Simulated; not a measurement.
Crystal: VO2.

```
V O
1.0
     5.43648    0.00000    0.00000
     0.00000    4.50496    0.00000
    -2.03680    0.00000    5.03763
V O
4 8
Direct
  0.24917 0.00422 0.24518
  0.75083 0.50422 0.25482
  0.75083 0.99578 0.75482
  0.24917 0.49578 0.74518
  0.40081 0.29863 0.10095
  0.59919 0.79863 0.39905
  0.59919 0.70137 0.89905
  0.40081 0.20137 0.60095
  0.10015 0.79831 0.90094
  0.89985 0.29831 0.59906
  0.89985 0.20169 0.09906
  0.10015 0.70169 0.40094
```

The cell is a database's computed one.

```yaml
Program: an electronic-structure code
Task: relaxation of cell and atoms
Functional: PBEsol
Potentials_or_basis: built-in PAW
Cutoff: "420 eV (not typed: the program's choice for these potentials)"
k_mesh: 5 × 6 × 5
Occupations: fermi-dirac, width 0.05 eV
Spin: collinear spin, ferromagnetic start
Starting_moments: "[2.0, 2.0, 2.0, 2.0, 0.0, 0.0, 0.0, 0.0, 0.0, 0.0, 0.0, 0.0] μB"
```

At the start: volume 10.28 Å³/atom.

Task: How do energy, volume and symmetry change on relaxing?

Result: It ends after 11 steps and the volume is 9.61 Å³/atom (-6.5 %); space group P4_2/mnm (No. 136, to 0.05 Å); moment 3.91 μB per cell.

The path:
```tsv
step	energy change (eV)	largest force (eV/Å)	volume (Å³)
1	0.0000	0.3336	123.38
2	-0.7451	0.5369	118.19
3	-0.9254	0.1560	114.11
4	-0.9389	0.1123	115.27
5	-0.9400	0.0439	115.49
6	-0.9406	0.0511	115.50
7	-0.9435	0.0047	115.50
8	-0.9436	0.0050	115.47
9	-0.9241	0.0050	115.47
10	-0.9254	0.0013	115.33
11	-0.9245	0.0012	115.33
```

Final structure:
```xyz
12
Lattice="5.3281 0.0000 -0.2148 0.0000 4.5366 0.0000 -2.1952 0.0000 4.8596" Properties=species:S:1:pos:R:3 pbc="T T T"
V     0.7832    0.0001    1.1614
V     3.4474    2.2684    1.0536
V     2.3497    4.5365    3.4834
V    -0.3145    2.2682    3.5912
O     1.9081    1.3559    0.4025
O     2.3224    3.6242    1.8125
O     1.2248    3.1807    4.2423
O     0.8105    0.9124    2.8324
O    -1.4394    3.6243    4.3499
O     3.4747    1.3560    2.7248
O     4.5723    0.9123    0.2949
O    -0.3418    3.1806    1.9201
```

Caveat: the plane-wave basis is chosen anew once the cell has moved, so the energies of steps on either side of that aren't comparable; the pressure holds a Pulay correction of +0.9 GPa for the finite cutoff; the PAW data sets come from PBE, with cores solved anew for the run's functional, which leaves a small shift of forces and pressure.

Timing: the PBEsol cell relaxation behind this (12 atoms in its input) took 6.5 min on 4 threads of Intel Xeon at 2.5 GHz (Skylake/Cascade Lake), with a peak memory of 1 GiB. The command was `dft run input.yaml --threads 4 --pin off --max-ram 11264MiB --backend cpu --events-out ev --progress --plain --runs-dir out`. The host was shared with other jobs. The program was a development build.
